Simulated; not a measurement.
# Fe2O3 (Hematite) (R-3c): notebook

One crystal, Fe2O3 (Hematite), is run at these levels: PBE, revPBE+D4, BLYP+D3(BJ); tasks: single point, relaxation of cell and atoms.

Everything below comes from runs of the program. Logs are shortened: lines on timing, memory, paths and dates and some standing lists are left out, and cuts for length are marked.

## Step 1: The structure

Symmetry: R-3c, No. 167, trigonal system. Conventional cell: a = 5.038 Å, b = 5.038 Å, c = 13.772 Å, α = 90.00°, β = 90.00°, γ = 120.00°. Fe (site symmetry 3) is surrounded by 6 O at 1.95 to 2.12 Å. O (site symmetry 2) is surrounded by 4 Fe at 1.95 to 2.12 Å.

## Step 2: Single point, PBE, collinear spin, ferromagnetic start

input.yaml reads:

```yaml
crystal:
  lattice:
    - [2.519, 1.4543453281, 4.5906666667]
    - [-2.519, 1.4543453281, 4.5906666667]
    - [0.0, -2.9086906562, 4.5906666667]
  atoms:
    - { symbol: Fe, position: [0.3553, 0.3553, 0.3553], spin: 3.0 }
    - { symbol: Fe, position: [0.1447, 0.1447, 0.1447], spin: 3.0 }
    - { symbol: Fe, position: [0.6447, 0.6447, 0.6447], spin: 3.0 }
    - { symbol: Fe, position: [0.8553, 0.8553, 0.8553], spin: 3.0 }
    - { symbol: O, position: [0.5559, 0.25, 0.9441] }
    - { symbol: O, position: [0.25, 0.9441, 0.5559] }
    - { symbol: O, position: [0.9441, 0.5559, 0.25] }
    - { symbol: O, position: [0.4441, 0.75, 0.0559] }
    - { symbol: O, position: [0.75, 0.0559, 0.4441] }
    - { symbol: O, position: [0.0559, 0.4441, 0.75] }
hamiltonian:
  xc: pbe
  pseudopotentials: { kind: paw }
magnetization:
  spin_polarized: true
kpoints:
  mp_grid: { grid: [7, 7, 7] }
scf:
  occupations: { method: gaussian, width: 0.013 }
output:
  forces: true
  stress: true
  eigenvalues: true
```

Potentials or basis: built-in PAW.

The run is started by

```
$ dft run input.yaml --threads 4 --pin off --max-ram 11264MiB --backend cpu --events-out ev --progress --plain --runs-dir out
```

Standard output:

```text
Warning: RAYON_NUM_THREADS=4 ignored (pool sized by the plan → 4); use --threads N
Engine: dft, x86_64-unknown-linux-gnu
Pseudopotentials: kind: paw
Pseudopotential: Fe, paw, valence charge 16, recommended cutoff 420 eV (normal), Fe.paw
Pseudopotential: O, paw, valence charge 6, recommended cutoff 420 eV (normal), O.paw
Functional definition: PBE
  parameter kappa = 0.804
  parameter beta = 0.06672455060314922
  exchange = pbe_x(kappa = kappa, mu = beta*pi^2/3)
  correlation = pbe_c(beta = beta)
Crystal: 10 atoms, lattice volume = 100.907 Å³
Basis set: ecut = 420 eV, 1947 PW (Γ), exchange–correlation on 80×80×80 points (8 copies of the dense FFT grid, shifted against one another)
Bands: 68, of which v1, the nominal top of the filled ones, is band 50 counted from 1 (49 counted from 0)
Symmetry: 12 space group operations
Space group: R-3c (ITA 167), of the structure as read, at distance tolerance 4.7e-5 Å
Magnetic group: BNS 167.103 (UNI 1333), of the structure as read, at distance tolerance 4.7e-5 Å
k-points: 44 of 343
Non-local potential: Fe, projectors of the file, l = 0: 3, l = 1: 2, l = 2: 3, l = 3: 1
Non-local potential: O, projectors of the file, l = 0: 2, l = 1: 2, l = 2: 1
PAW form: soft (Blöchl's): semilocal exchange-correlation on the pseudo side does not see the compensation charge
PAW one-centre angular grid: Fe, 590 points (default); XC on 64 Gauss nodes
PAW one-centre angular grid: O, 110 points (default); XC on 64 Gauss nodes
Initial density: superposition of atomic densities (chi_scale 0.1, normalization cell, long waves kept (reshape's long-wave potential 0.00 eV rms))
Starting moments: Σ|m| = 12 μB on 4 of 10 sites
Initial wavefunctions: pseudopotential atomic-orbital guess
Functional: x = pbe(κ = 0.804, μ = 0.2195149727645171), c = pbe(β = 0.06672455060314922)
SCF iter   1: F=—  HF=-21321.087311 eV  |F-HF|=—  |Δ(HF+E_count)|=         —  Δρ=7.17e-2 (↑7.17e-2 ↓6.16e-2)  dr2=1.41e1  dr2_m=2.20e-1  M=11.171 μB ∫|m|=11.225 μB  β_m=0.30  ethr=3.10e-3  ⟨swp⟩=5.4  Hψ=19479  notcnv=0  defer=2
Mixer restart at iter 1: flushing history
preconditioner: auto → Kerker (q_TF=auto, 2.724 Å⁻¹)  [metal: Δε(μ)=0.000 eV  Ē_g=11.064 eV  σ=0.013 eV  W_gap=0.01  n_scr=32 (ndim 8)  ℏωp=30.5 eV  f_vac=0.000  D(μ)=23.53/eV (n_scr^D=464)]
spin=Collinear: Kerker preconditioning applied to the charge; magnetization (m = ρ↑ − ρ↓) channel mixes plain (no charge-response kernel on spin).
[... 17 lines left out ...]
Starting moments: Σ|m| = 12 μB on 4 of 10 sites; this step starts from the density that it was given
Initial wavefunctions: those read from a saved state, or passed on in memory by an earlier step or the calling program
iter 1 solved again at ethr=3.71e-11 eV; its pass at ethr=1.00e-6 eV (dr2=3.71e-8 eV) is discarded
SCF iter   1: F=—  HF=-21322.526879 eV  |F-HF|=—  |Δ(HF+E_count)|=         —  Δρ=6.43e-6 (↑3.11e-6 ↓6.43e-6)  dr2=3.71e-8  dr2_m=1.45e-8  M=14.042 μB ∫|m|=14.057 μB  ethr=3.71e-11  ⟨swp⟩=1.0  Hψ=23121  notcnv=0
preconditioner: auto → Kerker (q_TF=auto, 2.724 Å⁻¹)  [metal: Δε(μ)=0.003 eV  Ē_g=11.490 eV  σ=0.013 eV  W_gap=0.11  n_scr=32 (ndim 8)  ℏωp=30.5 eV  f_vac=0.030  D(μ)=13.18/eV (n_scr^D=192)]
spin=Collinear: Kerker preconditioning applied to the charge; magnetization (m = ρ↑ − ρ↓) channel mixes plain (no charge-response kernel on spin).
SCF iter   2: F=—  HF=-21322.490900 eV  |F-HF|=—  |Δ(HF+E_count)|=   3.60e-2  Δρ=3.29e-2 (↑2.66e-2 ↓3.29e-2)  dr2=2.93e0  dr2_m=2.48e-2  M=4.144 μB ∫|m|=4.269 μB  ethr=1.00e-6  ⟨swp⟩=1.0  Hψ=30959  notcnv=0
SCF iter   3: F=—  HF=-21322.036775 eV  |F-HF|=—  |Δ(HF+E_count)|=   4.54e-1  Δρ=6.28e-3 (↑6.28e-3 ↓3.35e-3)  dr2=5.58e-2  dr2_m=4.36e-3  M=4.106 μB ∫|m|=4.220 μB  ethr=4.08e-6  ⟨swp⟩=1.0  Hψ=21202  notcnv=0
an SCF towards the filling of the open d shells in which the orbitals that avoid the neighbouring atoms hold both spins ahead of the others, with the run's symmetry operations kept, reached no lower state that the run goes on to. This is no proof of a minimum
WARN: an SCF from antiferromagnetic starting moments (-3.17, 3.17, -3.17, 3.17, 0.00, 0.00, 0.00, 0.00, 0.00, 0.00 Bohr magnetons, atom by atom) was not made, by what the run has read of turns of its moments that order reads lower: the deck asks for what bars it, or types moments that do (magnetization.spin_polarized, in the input reference, names some of the keys), or the run goes by scf.lower_state_search: light, the default, which as a rule tries one only behind a close that has lost an order of both signs, or on which an open d or half-filled 4f shell of a PAW file has lost a moment that was set nearer to Hund's than to what is left; or, under a Hubbard U, one that names an f shell that the input leaves bare beside given moments, or a larger moment for a shell of low spin that is given one. standard, with a start from the atoms, tries one behind each close (in a relaxation, ahead of its steps or at their end). To set out from that order, type those moments (crystal.atoms[].spin; where shells were raised to Hund's moment, beside crystal.symmetry.detect: false) under scf.lower_state_search: light. The bands of the close that named these starting moments, or of the one ahead of a search that led to it (under cold or Methfessel-Paxton smearing those of the Gaussian ahead of it) read a cost of -1822.21 meV for the turn to them, carried on from a small turn (-1822.21 by the pairs of d shells alone)
SCF converged after 14 iterations
Magnetization: 14.0419 μB (57.0210 up, 42.9790 down)
Absolute magnetization: 14.0566 μB (∫|ρ↑−ρ↓|, with the PAW one-centre terms)
Spin contamination: 0.1553 ħ² per cell (⟨S²⟩ above its minimum at these occupations)
Per-site moments (μB) at R_I (Å): [(2.9240857261213606, 0.802588261669246), (2.9240857261213615, 0.8025882616692461), (2.9240857261213598, 0.8025882616692464), (2.924085726121362, 0.8025882616692465), (0.16427097702608973, 0.8025882616692465), (0.16427097702608995, 0.8025882616692464), (0.16427097702609025, 0.8025882616692465), (0.1642709770260896, 0.8025882616692461), (0.16427097702609003, 0.8025882616692461), (0.16427097702608948, 0.802588261669246)]
Free energy (F): -21322.526879 eV
Harris-Foulkes:  -21322.526879 eV  (|F-HF|=3.13e-8)
Internal energy: -21322.525765 eV  (E = F + TS)
E sigma→0 (E₀):  -21322.526322 eV
Entropy (-TS):   -0.001114 eV (-0.111 meV/atom)
Fermi energy:    11.548853 eV
--- Per-component energies (eV) ---
  E_band       = -1296.189893
  E_kinetic    = 2402.266931
  E_local      = -12147.344477  (includes V_loc(G=0)·N_el)
  E_nonlocal   = 1185.273534
  E_hartree    = 4909.632907
  E_xc         = -900.384717
  E_vxc        = -1153.701751  (∫ρ·V_xc dr)
  E_paw        = -6411.740750  (= ΣΔE_a)
  E_vpaw       = -1401.982088  (= ΣTr[D̂ρ^β])
  E_aug_tail   = 0.018446  (compensation charges beyond the density's cutoff)
  E_ewald      = -10360.247639
  E_smearing   = -0.001114  (= −TS)
  E_closure    = 0.000000  (closes the sum)
  Σ components = -21322.526879   (vs F -21322.526879, Δ=0.00e0)
--- Forces (eV/Å), atoms counted from 1 ---
  atom   1  Fe    -0.00000000    -0.00000000    -0.89826410
  atom   2  Fe    -0.00000000     0.00000000     0.89826410
  atom   3  Fe     0.00000000     0.00000000     0.89826410
  atom   4  Fe     0.00000000    -0.00000000    -0.89826410
  atom   5  O      0.05739013     0.09940262    -0.00000000
  atom   6  O      0.05739013    -0.09940262     0.00000000
  atom   7  O     -0.11478026     0.00000000     0.00000000
  atom   8  O     -0.05739013    -0.09940262     0.00000000
  atom   9  O     -0.05739013     0.09940262    -0.00000000
  atom  10  O      0.11478026     0.00000000     0.00000000
  max |Σ_I F_I| component: 4.63e-17 eV/Å
--- Stress (GPa, compression-positive) ---
       -4.165520      -0.000000      -0.000000
       -0.000000      -4.165520       0.000000
        0.000000       0.000000      -4.433222
  P = ⅓ Tr σ = -4.2548 GPa (-42.548 kbar)
--- Band table (eV; the first three rows and the last of 88) ---
  k-point 0 ↑: bands = ["-78.4456", "-78.4429", "-78.4414", "-78.4391", "-44.5049", "-44.4980", "-44.4746", "-44.4740", "-44.4553", "-44.4553", "-44.4529", "-44.4529", "-44.4319", "-44.4319", "-44.4271", "-44.4271", "-8.6254", "-7.1115", "-7.0291", "-7.0291", "-7.0043", "-7.0043", "3.7751", "4.7464", "4.7464", "4.7840", "4.7840", "4.8403", "5.5389", "5.5389", "5.6831", "5.8387", "5.8387", "6.7082", "7.0044", "7.0044", "7.2671", "7.6776", "7.8471", "7.8471", "8.1996", "8.1996", "8.3950", "8.5022", "8.5022", "8.5570", "8.5978", "8.5978", "9.2751", "9.8672", "9.8672", "10.0852", "10.4231", "10.4231", "10.8370", "10.8370", "11.7228", "11.7228", "12.2750", "12.2750", "15.2797", "19.2726", "21.3837", "21.9045", "22.5727", "22.6223", "22.6223", "23.1500"]
  k-point 1 ↑: bands = ["-78.4454", "-78.4428", "-78.4415", "-78.4394", "-44.5045", "-44.4981", "-44.4748", "-44.4744", "-44.4552", "-44.4550", "-44.4532", "-44.4518", "-44.4314", "-44.4313", "-44.4290", "-44.4270", "-8.5490", "-7.1532", "-7.0580", "-7.0460", "-7.0201", "-7.0011", "3.8444", "4.6078", "4.6793", "4.8134", "4.8160", "4.8708", "5.5359", "5.5761", "5.6811", "5.7887", "5.9440", "6.6573", "6.8556", "7.1313", "7.3987", "7.6841", "7.7692", "7.9518", "8.1593", "8.2495", "8.3356", "8.4543", "8.5340", "8.5584", "8.6271", "8.7728", "9.2329", "9.7460", "9.7641", "9.9738", "10.4193", "10.4850", "10.8837", "10.9585", "11.6882", "11.7114", "12.1311", "12.1645", "15.6819", "19.5944", "21.0847", "21.3867", "21.8950", "22.1093", "22.9636", "23.0411"]
  k-point 2 ↑: bands = ["-78.4448", "-78.4426", "-78.4418", "-78.4399", "-44.5034", "-44.4988", "-44.4753", "-44.4753", "-44.4555", "-44.4553", "-44.4526", "-44.4479", "-44.4338", "-44.4313", "-44.4297", "-44.4269", "-8.3332", "-7.3510", "-7.0738", "-7.0729", "-7.0441", "-7.0065", "3.9769", "4.5054", "4.5763", "4.7921", "4.8722", "4.9593", "5.4789", "5.6035", "5.6140", "5.9303", "6.1577", "6.4161", "6.7884", "7.0885", "7.5085", "7.6162", "7.7632", "7.8115", "8.1517", "8.1658", "8.4798", "8.5660", "8.6476", "8.7033", "8.8348", "9.0045", "9.1245", "9.4306", "9.5376", "9.7954", "10.5601", "10.6052", "11.0033", "11.1870", "11.5857", "11.6099", "11.8249", "11.8933", "16.6704", "20.1657", "20.4766", "20.6491", "21.0450", "21.8999", "22.9770", "23.2689"]
  k-point 43 ↓: bands = ["-74.7395", "-74.7393", "-74.7351", "-74.7349", "-40.8823", "-40.8808", "-40.8760", "-40.8745", "-40.8508", "-40.8494", "-40.8472", "-40.8450", "-40.8125", "-40.8117", "-40.7866", "-40.7864", "-7.6310", "-7.5278", "-6.7781", "-6.7343", "-6.6799", "-6.6507", "5.2092", "5.2925", "5.5739", "5.6752", "6.0428", "6.1123", "6.1530", "6.3216", "6.5927", "6.6711", "6.8293", "6.8829", "7.9559", "8.0553", "8.2590", "8.3807", "8.5425", "8.7127", "11.4621", "11.4626", "11.5254", "11.5539", "11.7367", "11.8350", "11.8752", "11.9449", "11.9938", "12.0633", "12.2638", "12.3260", "13.1222", "13.2046", "13.3724", "13.4877", "13.7667", "13.9240", "14.1452", "14.2033", "18.5468", "18.8314", "22.1034", "22.3429", "22.7326", "23.1502", "23.3809", "23.9052"]
```

Run time: 52 s. Hardware: 4 threads of Intel Xeon at 2.70GHz, shared host; peak memory 1.9 GiB.

What came out:

* Free energy: -21322.5269 eV
* Pressure: -4.3 GPa
* Largest force: 0.898 eV/Å
* Band gap on the k mesh: none (metal or under the smearing width)
* Net moment: 14.04 μB per cell
* Absolute moment: 14.06 μB per cell
* Site moments: Fe +2.92; O +0.16 μB

Forces in eV/Å, atoms in the order of the input:
```
Fe   0.000  0.000 -0.898
Fe   0.000  0.000  0.898
Fe   0.000  0.000  0.898
Fe   0.000  0.000 -0.898
O    0.057  0.099  0.000
O    0.057 -0.099  0.000
O   -0.115  0.000  0.000
O   -0.057 -0.099  0.000
O   -0.057  0.099  0.000
O    0.115  0.000  0.000
```

Stress tensor (GPa, compression positive):
```
-4.17  0.00  0.00
 0.00 -4.17  0.00
 0.00  0.00 -4.43
```

Caveat: the magnetic or orbital state may not be the lowest; the pressure holds a Pulay correction of +0.7 GPa for the finite cutoff; semilocal functionals often make such compounds metallic where correlation or magnetic order opens a gap, which also shifts bond lengths; only a ferromagnetic start was run, and an antiferromagnetic order may lie lower in energy. With open d or f shells a metallic result of PBE can be an artefact of self-interaction; +U or a hybrid may open a gap.

## Step 3: Relaxation of cell and atoms, revPBE+D4, collinear spin, ferromagnetic start

Changes to input.yaml since step 2:

```diff
@@ -17,4 +17,5 @@
 hamiltonian:
-  xc: pbe
+  xc: revpbe
   pseudopotentials: { kind: paw }
+  dispersion: d4
 magnetization:
@@ -24,3 +25,3 @@
 scf:
-  occupations: { method: gaussian, width: 0.013 }
+  occupations: { method: fermi_dirac, width: 0.05 }
 output:
@@ -28,2 +29,5 @@
   stress: true
-  eigenvalues: true
+relax:
+  f_tol: 0.01
+  max_steps: 40
+  cell: { stress_tol: 0.05 }
```

Potentials or basis: built-in PAW.

The run is started by

```
$ dft run input.yaml --threads 4 --pin off --max-ram 11264MiB --backend cpu --events-out ev --progress --plain --runs-dir out
```

Wall time 8.4 min (4 threads of Intel Xeon at 2.70GHz, shared host); peak memory 0.93 GiB.

Results (log left out):

* Free energy: -21349.4822 eV
* Relaxed volume: 9.88 Å³/atom
* Relaxed cell: a = 5.416 Å, b = 5.416 Å, c = 5.416 Å, α = 54.81°, β = 54.81°, γ = 54.81°
* Space group after relaxing (to 0.05 Å): R-3c (No. 167)
* Energy gained by relaxing: 17.5 meV/atom
* Ionic steps: 25
* Pressure after relaxing: 0.0 GPa
* Largest force after relaxing: 0.004 eV/Å
* Net moment: 12.52 μB per cell
* Absolute moment: 12.58 μB per cell
* Site moments: Fe +2.63; O +0.12 μB

Forces in eV/Å, atoms in the order of the input:
```
Fe   0.000  0.000  0.004
Fe   0.000  0.000 -0.004
Fe   0.000  0.000 -0.004
Fe   0.000  0.000  0.004
O    0.001  0.001  0.000
O    0.001 -0.001  0.000
O   -0.002  0.000  0.000
O   -0.001 -0.001  0.000
O   -0.001  0.001  0.000
O    0.002  0.000  0.000
```

The path:
| step | energy change (eV) | largest force (eV/Å) | volume (Å³) |
| --- | --- | --- | --- |
| 1 | 0.0000 | 0.6428 | 100.91 |
| 2 | -0.0058 | 0.6432 | 100.87 |
| 3 | -0.0635 | 0.6406 | 100.53 |
| 4 | -0.0730 | 0.6263 | 100.60 |
| 5 | -0.1232 | 0.5973 | 100.54 |
| 6 | -0.1652 | 1.8540 | 99.61 |
| 7 | -0.1691 | 0.3899 | 99.74 |
| 8 | -0.1716 | 0.2144 | 99.67 |
| 9 | -0.1731 | 0.7852 | 99.48 |
| 10 | -0.1739 | 0.1067 | 99.56 |
| 11 | -0.1743 | 0.1637 | 99.53 |
| 12 | -0.1766 | 0.4155 | 99.32 |
| 13 | -0.1778 | 0.0675 | 99.26 |
| 14 | -0.1798 | 0.0575 | 99.02 |
| 15 | -0.1803 | 0.0702 | 98.96 |
| 16 | -0.1809 | 0.0448 | 98.90 |
| 17 | -0.1826 | 0.0888 | 98.73 |
| 18 | -0.1829 | 0.0344 | 98.77 |
| 19 | -0.1829 | 0.0093 | 98.80 |
| 20 | -0.1829 | 0.0125 | 98.79 |
| 21 | -0.1830 | 0.0060 | 98.78 |
| 22 | -0.1830 | 0.0025 | 98.78 |
| 23 | -0.1748 | 0.0021 | 98.78 |
| 24 | -0.1748 | 0.0041 | 98.77 |
| 25 | -0.1748 | 0.0041 | 98.77 |

Final structure:
```xyz
10
Lattice="2.4928 1.4392 4.5881 -2.4928 1.4392 4.5881 0.0000 -2.8785 4.5881" Properties=species:S:1:pos:R:3 pbc="T T T"
Fe    0.0000    0.0000    4.8594
Fe    0.0000    0.0000    2.0228
Fe    0.0000    0.0000    8.9049
Fe    0.0000    0.0000   11.7416
O     0.7919   -1.5069    8.0292
O    -1.7009    0.0676    8.0292
O     0.9090    1.4392    8.0292
O    -0.7919    1.5069    5.7351
O     1.7009   -0.0676    5.7351
O    -0.9090   -1.4392    5.7351
```

Caveat: the magnetic or orbital state may not be the lowest; the plane-wave basis is chosen anew once the cell has moved, so the energies of steps on either side of that aren't comparable; the pressure holds a Pulay correction of +0.7 GPa for the finite cutoff; only a ferromagnetic start was run, and an antiferromagnetic order may lie lower in energy; the PAW data sets come from PBE, with cores solved anew for the run's functional, which leaves a small shift of forces and pressure.

## Step 4: Relaxation of cell and atoms, BLYP+D3(BJ), collinear spin, ferromagnetic start

Changes to input.yaml since step 3:

```diff
@@ -17,5 +17,5 @@
 hamiltonian:
-  xc: revpbe
+  xc: blyp
   pseudopotentials: { kind: paw }
-  dispersion: d4
+  dispersion: d3bj
 magnetization:
```

The run is started by

```
$ dft run input.yaml --threads 4 --pin off --max-ram 11264MiB --backend cpu --events-out ev --progress --plain --runs-dir out
```

Wall time 2.3 min (4 threads of Intel Xeon at 2.70GHz, shared host); peak memory 0.86 GiB.

The run converged. Its results:

```yaml
Free_energy: -21371.0662 eV
Relaxed_volume: 8.80 Å³/atom
Relaxed_cell: a = 5.222 Å, b = 5.222 Å, c = 5.222 Å, α = 54.60°, β = 54.60°, γ = 54.60°
Space_group_after_relaxing_to_0.05_Å: R-3c (No. 167)
Energy_gained_by_relaxing: 149.4 meV/atom
Ionic_steps: 10
Pressure_after_relaxing: 0.0 GPa
Net_moment: 4.00 μB per cell
Absolute_moment: 4.07 μB per cell
Site_moments: Fe +0.86; O +0.04 μB
```

Forces on the atoms (eV/Å):
```
Fe   0.000  0.000  0.002
Fe   0.000  0.000 -0.002
Fe   0.000  0.000 -0.002
Fe   0.000  0.000  0.002
O    0.001  0.001  0.000
O    0.001 -0.001  0.000
O   -0.002  0.000  0.000
O   -0.001 -0.001  0.000
O   -0.001  0.001  0.000
O    0.002  0.000  0.000
```

Step by step:
```tsv
step	energy change (eV)	largest force (eV/Å)	volume (Å³)
1	0.0000	1.0052	100.91
2	-0.6286	0.6854	98.25
3	-1.1279	0.8032	93.62
4	-1.2552	0.8038	91.67
5	-1.5030	0.3084	89.11
6	-1.5354	0.0655	88.29
7	-1.5366	0.0020	88.30
8	-1.4936	0.0008	88.30
9	-1.4959	0.0021	88.05
10	-1.4940	0.0021	88.05
```

Final structure:
```
Fe O
1.0
     2.39530    1.38293    4.42991
    -2.39530    1.38293    4.42991
     0.00000   -2.76586    4.42991
Fe O
4 6
Direct
  0.34608 0.34608 0.34608
  0.15392 0.15392 0.15392
  0.65392 0.65392 0.65392
  0.84608 0.84608 0.84608
  0.56345 0.25000 0.93655
  0.25000 0.93655 0.56345
  0.93655 0.56345 0.25000
  0.43655 0.75000 0.06345
  0.75000 0.06345 0.43655
  0.06345 0.43655 0.75000
```

Caveat: the plane-wave basis is chosen anew once the cell has moved, so the energies of steps on either side of that aren't comparable; the pressure holds a Pulay correction of +1.1 GPa for the finite cutoff; the volume moved by -13 % from the deposited cell, more than functionals usually miss; only a ferromagnetic start was run, and an antiferromagnetic order may lie lower in energy; the PAW data sets come from PBE, with cores solved anew for the run's functional, which leaves a small shift of forces and pressure.
